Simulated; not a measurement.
input.yaml

```yaml
crystal:
  lattice:
    - [2.9296904481, 0.0, 0.0]
    - [-1.464845224, 2.5371863533, 0.0]
    - [0.0, 0.0, 2.877335]
  atoms:
    - { symbol: Be, position: [0.0, 0.0, 0.0] }
    - { symbol: B, position: [0.3584595327, 0.6976064549, 0.4566786627] }
    - { symbol: B, position: [0.66666667, 0.33333333, 0.5] }
basis:
  ecutwfc: 420
kpoints:
  mp_grid: { grid: [15, 15, 12] }
hamiltonian:
  xc: pbe
scf:
  occupations: { method: gaussian, width: 0.1 }
output:
  forces: true
  stress: true
  eigenvalues: true
```

Launched with
```bash
dft run input.yaml --threads 1 --pin off --max-ram 1331MiB --backend cpu --events-out ev --progress --plain --runs-dir out
```

Theory: DFT PBE, scalar-relativistic, plane waves, PAW.

Abridged output (final results; tables in files aren't shown):

```
SCF 1 converged in 6 iterations: F = -404.108289 eV  dr2 = 3.44e-9
SCF converged after 6 iterations
Free energy (F): -404.108289 eV
Harris-Foulkes:  -404.108289 eV  (|F-HF|=2.41e-9)
Internal energy: -404.106344 eV  (E = F + TS)
E sigma→0 (E₀):  -404.107317 eV
Entropy (-TS):   -0.001945 eV (-0.648 meV/atom)
Fermi energy:    9.544112 eV
--- Per-component energies (eV) ---
  E_band       = 28.796130
  E_kinetic    = 119.745566
  E_local      = -39.680545  (includes V_loc(G=0)·N_el)
  E_nonlocal   = 27.379784
  E_hartree    = 12.977243
  E_xc         = -84.642786
  E_vxc        = -97.921200  (∫ρ·V_xc dr)
  E_paw        = -216.659252  (= ΣΔE_a)
  E_vpaw       = -6.682042  (= ΣTr[D̂ρ^β])
  E_aug_tail   = -0.000006  (compensation charges beyond the density's cutoff)
  E_ewald      = -223.226349
  E_smearing   = -0.001945  (= −TS)
--- Forces (eV/Å), atoms counted from 1 ---
  atom   1  Be     0.04919120     0.10131644    -0.07569434
  atom   2  B     -0.32672825    -1.42189927     0.99430568
  atom   3  B      0.27753107     1.32056451    -0.91863738
--- Stress (GPa, compression-positive) ---
       -5.791476      -1.388559      -0.220848
       -1.388558       6.971401       0.097555
       -0.220848       0.097555       1.754327
  P = ⅓ Tr σ = 0.9781 GPa (9.781 kbar)
--- Band table (eV; the first three rows and the last of 1351) ---
  k-point 0: bands = ["-4.9446", "7.3114", "8.8560", "10.0419", "12.7106", "13.6984", "14.6222", "18.8905"]
  k-point 1: bands = ["-4.8538", "6.6414", "8.9047", "10.0948", "12.8239", "13.8150", "15.4527", "18.8514"]
  k-point 2: bands = ["-4.5845", "5.1968", "9.0394", "10.2435", "13.1622", "14.1636", "17.2258", "18.8666"]
  k-point 1350: bands = ["-1.5283", "1.0074", "5.4296", "10.2752", "13.3230", "14.4492", "17.5322", "19.4361"]
```

The calculation finished and met its thresholds.

Timing: the PBE single point behind this (3 atoms in its input) needed 27 s of wall time on one thread (processor not recorded). The program was a development build.
